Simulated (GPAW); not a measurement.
Input of a GPAW 26.7.0 run:

The input run.py:

```python
from ase import Atoms
from ase.filters import FrechetCellFilter
from ase.io import write
from ase.optimize import BFGS
from gpaw import GPAW, PW

atoms = Atoms(['Sn', 'Se'],
              cell=[[0.0, 3.01, 3.01],
                    [3.01, 0.0, 3.01],
                    [3.01, 3.01, 0.0]],
              scaled_positions=[[0.0, 0.0, 0.0],
                                [0.5, 0.5, 0.5]],
              pbc=True)

calc = GPAW(mode=PW(600),
            xc='RPBE',
            kpts={'size': (8, 8, 8), 'gamma': True},
            occupations={'name': 'fermi-dirac', 'width': 0.05},
            nbands=19,
            convergence={'density': 1e-05, 'forces': 0.0001},
            maxiter=150,
            txt='gpaw.txt')
atoms.calc = calc
opt = BFGS(FrechetCellFilter(atoms), trajectory='relax.traj', logfile='-')
done = opt.run(fmax=0.05, steps=60)
calc.write('gs.gpw')
write('result.traj', atoms)
print('Converged:', done)
print('Cell:', atoms.cell.cellpar().round(4))
print('Volume:', round(atoms.get_volume(), 4))
print(atoms.get_scaled_positions().round(5))
```

Potentials or basis: the program's PAW data sets (release 1.2.1) made for this functional, pw.

Command:

```sh
$ OMP_NUM_THREADS=1 python run.py
```

Question: What does it give for the space group after relaxing (to 0.05 Å)?

Answer: Fm-3m (No. 225).

Question: Predict the band gap on the k mesh.

Answer: 0.35 eV, direct.

Question: Estimate the relaxed cell.

Answer: a = 4.324 Å, b = 4.324 Å, c = 4.324 Å, α = 60.00°, β = 60.00°, γ = 60.00°.

Question: Estimate the relaxed volume.

Answer: 28.58 Å³/atom.

Final structure:
```
CELL_PARAMETERS angstrom
0.00000 3.05736 3.05736
3.05736 0.00000 3.05736
3.05736 3.05736 0.00000
ATOMIC_POSITIONS crystal
Sn 0.00000 0.00000 0.00000
Se 0.50000 0.50000 0.50000
```

Caveat: the real-space grid changes only in steps as the cell moves; spin-orbit coupling is left out, which moves the levels of the heavy elements. RPBE and its kin give volumes clearly too large for solids.

Cost: the RPBE cell relaxation behind this (2 atoms in its input) needed 50 s (wall time) on one thread of Arm Neoverse V1. The host was shared with other jobs, which can slow a run.
